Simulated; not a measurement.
EuFe2As2:

```
CELL_PARAMETERS angstrom
0.00000 2.77730 6.02950
2.74915 0.00000 6.02950
2.74915 2.77730 0.00000
ATOMIC_POSITIONS crystal
Eu 0.00000 0.00000 0.00000
As 0.63680 0.63680 0.36320
As 0.36320 0.36320 0.63680
Fe 0.25000 0.25000 0.25000
Fe 0.75000 0.75000 0.75000
```

Base run:

- Program: an electronic-structure code
- Functional: PBEsol
- Potentials or basis: built-in PAW
- Cutoff: 420 eV (not typed: the program's choice for these potentials)
- k mesh: 7 × 7 × 7
- Occupations: fermi-dirac, width 0.05 eV
- Spin: no spin polarisation

Its results: band gap on the k mesh none (metal or under the smearing width); pressure -14.7 GPa; largest force 1.107 eV/Å.

Question: The run is repeated on the same cell with these changes: spin from no spin polarisation to collinear spin, ferromagnetic start. What comes out?

Answer: Band gap on the k mesh none (metal or under the smearing width); pressure -8.0 GPa; net moment 7.02 μB per cell; site moments Eu +6.76; As -0.02; Fe +1.58, -1.52 μB; largest force 0.882 eV/Å.

Caveats: without U or exact exchange the f levels are misplaced, which can close gaps and shift moments and volumes; the PAW data sets come from PBE, with cores solved anew for the run's functional, which leaves a small shift of forces and pressure; forces of over 1 eV/Å show positions far from the minimum, so gaps and moduli don't describe the material at rest (some runs); spin-orbit coupling is left out, which moves the levels of the heavy elements (some runs); the starting moments weren't kept (some runs).

Of two timed runs behind this (PBEsol single point; inputs of 5 atoms), the shorter took 11 s of wall time and the longer 4.3 min, on 2 threads of Arm Neoverse V2. Launch command: `dft run input.yaml --threads 2 --pin off --max-ram 5632MiB --backend cpu --events-out ev --progress --plain --runs-dir out`. The hosts were shared, and the program was a development build.
